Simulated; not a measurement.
What does this script print? It uses the program's Python interface.

Script `lacu5_bands.py`:
```python
# -*- coding: utf-8 -*-
"""Band structure of LaCu5."""

import dft as az
from ase.data import atomic_numbers
import numpy as np
from pymatgen.core import Lattice, Structure
from pymatgen.io.ase import AseAtomsAdaptor
import spglib

params = {
    "cutoff_ev": 420,
    "kspacing": 0.29,
    "occupations": "fermi_dirac",
    "smearing_width": 0.1,
    "n_empty": 10,
}

pmg_structure = Structure(
    Lattice([(5.1285, 0.0, 0.0), (-2.5642, 4.4414, 0.0), (0.0, 0.0, 4.0736)]),
    ["La", "Cu", "Cu", "Cu", "Cu", "Cu"],
    [
        (0.0, 0.0, 0.0),
        (0.0, 0.5, 0.5),
        (1 / 3, 2 / 3, 0.0),
        (2 / 3, 1 / 3, 0.0),
        (0.5, 0.0, 0.5),
        (0.5, 0.5, 0.5),
    ],
)
system = az.Crystal.from_ase(AseAtomsAdaptor.get_atoms(pmg_structure))

# vertices of the path, as fractions of the reciprocal vectors
path = [
    ("G", (0.0, 0.0, 0.0)),
    ("M", (0.5, 0.0, 0.0)),
    ("K", (0.33333, 0.33333, 0.0)),
    ("G", (0.0, 0.0, 0.0)),
    ("A", (0.0, 0.0, 0.5)),
    ("L", (0.5, 0.0, 0.5)),
    ("H", (0.33333, 0.33333, 0.5)),
]
calc = (
    system.calculation()
    .basis(params["cutoff_ev"])
    .functional(az.Functional.PBE)
    .pseudopotentials("paw")
    .kpoints(spacing=params["kspacing"])
    .occupations(params["occupations"], width=params["smearing_width"])
    .band_structure([point for _, point in path], intervals=4)
    .scf(extra_bands=params["n_empty"])
)
result = calc.run(threads=1, pin="off")
summary = result.report

n_atoms = len(summary["lattice"]["sites"])
print("F =", round(summary["free_energy_ev"], 4), "eV for", n_atoms, "atoms")
print("E(sigma -> 0) =", round(summary["energy_sigma0_ev"], 4), "eV, TS =", round(summary["entropy_ts_ev"], 5), "eV")
print("closed by", summary["closed_by"], "after", summary["n_iterations"], "iterations")

spg_cell = (result.lattice.cell_ang, [s.position_frac for s in result.lattice.sites], [atomic_numbers[s.symbol] for s in result.lattice.sites])
# space group as spglib finds it
for tolerance in (1e-5, 1e-3, 1e-1):
    print(f"symprec {tolerance:g} A: {spglib.get_spacegroup(spg_cell, symprec=tolerance)}")
print("operations used by the run:", summary["n_symmetry_ops"])

print("doubts on the final state:", summary["published_state_doubts"] or "none")
print("warnings:", sorted({n["data"]["kind"] for n in result.notices if n["data"].get("severity") in ("warning", "doubt")}) or "none")

bands = result.band_structure()
fermi = bands.fermi_energy_ev
for spin, channel in enumerate(bands.channels):
    print("channel", spin, "- computed levels within 8 eV of the Fermi level")
    for i, (label, _) in enumerate(path):
        levels = channel.eigenvalues_ev[i * 4] - fermi
        print(f"  {label:3s}", " ".join(f"{e:7.3f}" for e in levels if abs(e) < 8))
```

```console
$ python lacu5_bands.py
DeckWarning: 16 symmetry operations that the atoms keep within the bar at which the run's group was sought (crystal.symmetry.tolerance 1.0e-5, or twice it) were not taken beside the 8 unitary ones that the detection took (of a slab, those that keep its plane). If the more symmetric cell is meant, write the vectors of crystal.lattice to more decimals, or, with the positions in fractional coordinates, give it by lengths and angles (which lays the cell in the standard orientation, to which the [...]
F = -39376.9091 eV for 6 atoms
E(sigma -> 0) = -39376.841 eV, TS = 0.13624 eV
closed by deck_thresholds after 8 iterations
symprec 1e-05 A: Cmmm (65)
symprec 0.001 A: P6/mmm (191)
symprec 0.1 A: P6/mmm (191)
operations used by the run: 8
doubts on the final state: none
warnings: none
channel 0 - computed levels within 8 eV of the Fermi level
  G    -4.813  -4.325  -4.325  -4.130  -4.130  -4.110  -3.933  -3.872  -3.872  -3.766  -3.387  -3.387  -2.956  -2.956  -2.764  -2.764  -2.735  -2.522  -2.508  -2.508  -2.450  -2.450  -1.790  -1.780  -1.780  -0.981  -0.258  -0.258   0.441   0.666   1.321   1.321   2.268   2.268   2.296   2.668   2.815   2.873
  M    -6.413  -6.091  -4.151  -4.143  -4.053  -3.999  -3.887  -3.742  -3.702  -3.701  -3.643  -3.451  -3.390  -3.053  -3.009  -3.001  -2.785  -2.716  -2.633  -2.612  -2.612  -2.577  -2.509  -2.416  -2.396  -2.357  -1.779  -0.975   0.119   0.824   1.483   1.921   1.986   2.019   2.094   2.210   2.362   2.395   2.473
  K    -6.099  -6.099  -4.217  -4.217  -4.098  -3.863  -3.863  -3.846  -3.723  -3.586  -3.558  -3.312  -3.312  -3.220  -3.220  -2.851  -2.850  -2.788  -2.640  -2.603  -2.599  -2.599  -2.540  -2.540  -2.293  -2.293  -1.898  -1.780   0.513   1.514   1.514   1.611   1.611   2.213   2.213   2.266   2.388   2.416   2.458
  G    -4.813  -4.325  -4.325  -4.130  -4.130  -4.110  -3.933  -3.872  -3.872  -3.766  -3.387  -3.387  -2.956  -2.956  -2.764  -2.764  -2.735  -2.522  -2.508  -2.508  -2.450  -2.450  -1.790  -1.780  -1.780  -0.981  -0.258  -0.258   0.441   0.666   1.321   1.321   2.268   2.268   2.296   2.668   2.815   2.873
  A    -6.061  -5.565  -4.836  -4.495  -4.495  -3.600  -3.511  -3.511  -3.486  -3.486  -3.302  -3.302  -3.295  -3.295  -3.151  -3.150  -2.820  -2.820  -2.564  -2.443  -2.443  -2.274  -2.224  -2.224  -1.817  -1.817  -1.790  -0.987  -0.987  -0.327  -0.215  -0.215   1.808   2.081   2.081   2.127   2.350   2.374   2.374
  L    -5.675  -4.930  -4.535  -4.333  -4.279  -4.020  -3.796  -3.657  -3.554  -3.507  -3.425  -3.418  -3.387  -3.375  -3.309  -3.124  -2.954  -2.871  -2.754  -2.576  -2.542  -2.516  -2.441  -2.285  -2.234  -1.881  -1.816  -1.553  -1.298   0.332   1.122   1.405   2.143   2.179   2.247   2.375   2.399   2.760   2.766
  H    -5.207  -5.207  -4.689  -4.689  -4.186  -4.005  -3.766  -3.755  -3.755  -3.629  -3.628  -3.304  -3.304  -3.132  -2.929  -2.929  -2.783  -2.692  -2.669  -2.669  -2.611  -2.537  -2.470  -2.470  -2.207  -2.055  -2.055  -1.074  -1.074  -0.245   0.536   1.969   1.969   2.135   2.285   2.357   2.357   2.513   3.263
```
(Warnings from the package without file and line, shortened.)

Notes:
- Total energies depend on the potentials; only differences at equal settings carry meaning. A total without «per atom» is that of the cell as typed.
- The computed bands are complete only to about 2.4 eV above the Fermi level.
- For a metal this k-point mesh is coarse: on a finer one energies can move by several to tens of meV an atom and pressures by half a GPa or more, differences at one mesh by less.
- The structure comes from a database of computed cells and needn't be a stable or known phase.
- Gaps and levels are Kohn-Sham values on a finite set of k-points, without spin-orbit coupling.
- Timing: 19 s on 1 thread of Arm Neoverse V2 (shared host), peak memory 0.57 GiB.

(A comment or docstring line of the script was reworded after the run, the code is as it ran; lines on the test bed's own set-up are left out of the output.)
